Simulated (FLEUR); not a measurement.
Crystal: BaF2 (Frankdicksonite).

```
CELL_PARAMETERS angstrom
0.00000 3.10005 3.10005
3.10005 0.00000 3.10005
3.10005 3.10005 0.00000
ATOMIC_POSITIONS crystal
Ba 0.00000 0.00000 0.00000
F 0.75000 0.75000 0.75000
F 0.25000 0.25000 0.25000
```

```yaml
Program: FLEUR MaX-R8.1 (later development tree)
Task: single point
Functional: PBE
Potentials_or_basis: all-electron
Basis: FLAPW
Kmax: 4.1 1/bohr
k_mesh: 8 × 8 × 8
Occupations: fermi-dirac, width 0.05 eV
Spin: no spin polarisation
Gmax: 12.7 1/bohr
Muffin-tin_radii: Ba 2.51, F 2.04 bohr
lmax: Ba 10, F 8
Local_orbitals_a_species: Ba 6, F 3
Max_iterations: 60
Mixing_factor: 0.05
Mixer: Anderson
Mixer_history: 15
Density_convergence: 1e-05 me/bohr^3
```

On this cell: largest force zero by symmetry; band gap on the k mesh 6.82 eV, indirect (least direct gap 6.92 eV).

The same run follows on a disturbed copy (atoms moved at random, drawn with an rms of 0.05 Å):

```
CELL_PARAMETERS angstrom
0.00000 3.10005 3.10005
3.10005 0.00000 3.10005
3.10005 3.10005 0.00000
ATOMIC_POSITIONS crystal
Ba 0.01209 0.01108 0.98309
F 0.75274 0.75754 0.74234
F 0.23943 0.25306 0.25909
```

Question: What changes?

Answer: The energy moves by +5.1 meV/atom; largest force 0.277 eV/Å; band gap on the k mesh 6.82 eV, indirect (least direct gap 6.88 eV).

Forces on the atoms (eV/Å):
```
Ba   0.132  0.048 -0.233
F    0.013  0.017  0.000
F   -0.147 -0.065  0.226
```

Caveats: spin-orbit coupling is left out, which moves the levels of the heavy elements.

A k mesh can miss the band edges.

Time and hardware: of two timed runs behind this (PBE single point; inputs of 3 atoms), the shorter took 63 s of wall time and the longer 28 min, on one thread of AMD EPYC 7R43 (Zen 3). Launch command: `inpgen -f crystal.txt -profile fastHighL; fleur_MPI`. The hosts were shared with other jobs.
